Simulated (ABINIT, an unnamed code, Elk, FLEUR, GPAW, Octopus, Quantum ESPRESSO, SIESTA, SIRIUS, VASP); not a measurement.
**NaF: programs and potentials compared**

```
Na F
1.0
     0.00000    2.32000    2.32000
     2.32000    0.00000    2.32000
     2.32000    2.32000    0.00000
Na F
1 1
Direct
  0.00000 0.00000 0.00000
  0.50000 0.50000 0.50000
```

Alike in all runs: task single point; functional PBEsol; k mesh 10 × 10 × 10; occupations fermi-dirac, width 0.05 eV; no spin polarisation; no spin-orbit coupling. Pressure is positive in compression and, in plane waves, holds the error of the finite cutoff.

```
                                                                                      program and potentials  plane-wave cutoff (eV)                                                            notes  band gap (eV)  pressure (GPa)
                                                             ABINIT, PseudoDojo NC SR PBEsol v0.4.1 standard                    1197                           8 valence electrons an atom on average           6.18           -0.37
                                                         Octopus, pseudodojo_pbesol (PseudoDojo 0.4, PBEsol)                       -                           8 valence electrons an atom on average           6.18               -
                                                                           Quantum ESPRESSO, GBRV 1.5 PBEsol                     612                           8 valence electrons an atom on average           6.14            0.16
                                                                                  FLEUR, all-electron, FLAPW                       -                                                                -           6.15               -
                                                                        VASP, PBE PAW files F, Na_pv, 520 eV                     520  potentials made for PBE; 7 valence electrons an atom on average           6.14           -0.35
                                                                       Elk, all-electron APW+lo, large basis                       -                                                                -           6.15               -
                                                           GPAW, PAW data sets generated for this functional                     800                           7 valence electrons an atom on average           6.16           -1.13
SIESTA, files PseudoDojo sr-pbesol-0.4.1-standard, DZP (energy shift 0.003 Ry; two zetas on semicore shells)                       -             atomic basis; 8 valence electrons an atom on average           6.10           -0.75
                                                             unnamed, all-electron LAPW, scalar-relativistic                       -                                                                -           6.15           -0.32
                                              SIRIUS, PseudoDojo 0.4.1 PBEsol standard (scalar relativistic)                    1202                           8 valence electrons an atom on average           6.18           -0.38
```

The band gap spans 6.10 (SIESTA, files PseudoDojo sr-pbesol-0.4.1-standard, DZP (energy shift 0.003 Ry; two zetas on semicore shells)) to 6.18 eV (Octopus, pseudodojo_pbesol (PseudoDojo 0.4, PBEsol)), with all-electron results at 6.15. The pressure spans -1.13 (GPAW, PAW data sets generated for this functional) to 0.16 GPa (Quantum ESPRESSO, GBRV 1.5 PBEsol), with all-electron results at -0.32. Rows in atomic bases carry the error of their basis and grid, which can be large.

The functional is the same throughout but for its coding, so the spread measures potentials, basis and numerics; runs on potential files found faulty are left out.

Time and hardware:

- ABINIT: 4 cores (one MPI rank each) of an Intel Xeon Platinum 8259CL (Skylake/Cascade Lake), started by `mpirun --bind-to none -np 4 abinit run.abi > log 2>&1`.
- Octopus: 1 thread of an Intel Xeon 6975P-C (Granite Rapids), started by `OMP_NUM_THREADS=1 octopus > out.log`.
- Quantum ESPRESSO: 2 cores (one MPI rank each) of an Intel Xeon Platinum 8259CL (Skylake/Cascade Lake).
- FLEUR: 1 thread of an Intel Xeon Platinum 8375C (Ice Lake), started by `inpgen -f crystal.txt -profile fastHighL; fleur_MPI`.
- VASP: 1 core of an Intel Xeon Platinum 8259CL (Skylake/Cascade Lake), started by `mpirun -np 1 vasp_std > vasp.out`.
- Elk: 4 threads of an AMD EPYC 7R43 (Zen 3), started by `OMP_NUM_THREADS=4 elk`.
- GPAW: 1 thread of an Intel Xeon 6975P-C (Granite Rapids), started by `gpaw-setup -f PBEsol F Na; OMP_NUM_THREADS=1 python run.py`.
- SIESTA: 1 thread of an Arm Neoverse V2, started by `siesta < NaF.fdf > NaF.out 2>&1`.
- unnamed code: 4.8 s of wall time on 1 thread of an Arm Neoverse V2, started by `dft run input.yaml --threads 1 --pin off --max-ram 3072MiB --backend cpu --events-out ev --progress --plain --runs-dir out`.
- SIRIUS: 1 thread of an Intel Xeon 6975P-C (Granite Rapids).

Each run was timed once on a host shared with other jobs, which can slow it. A run may also have computed things that aren't shown. The unnamed code was a development build. Quantum ESPRESSO was version 7.5.
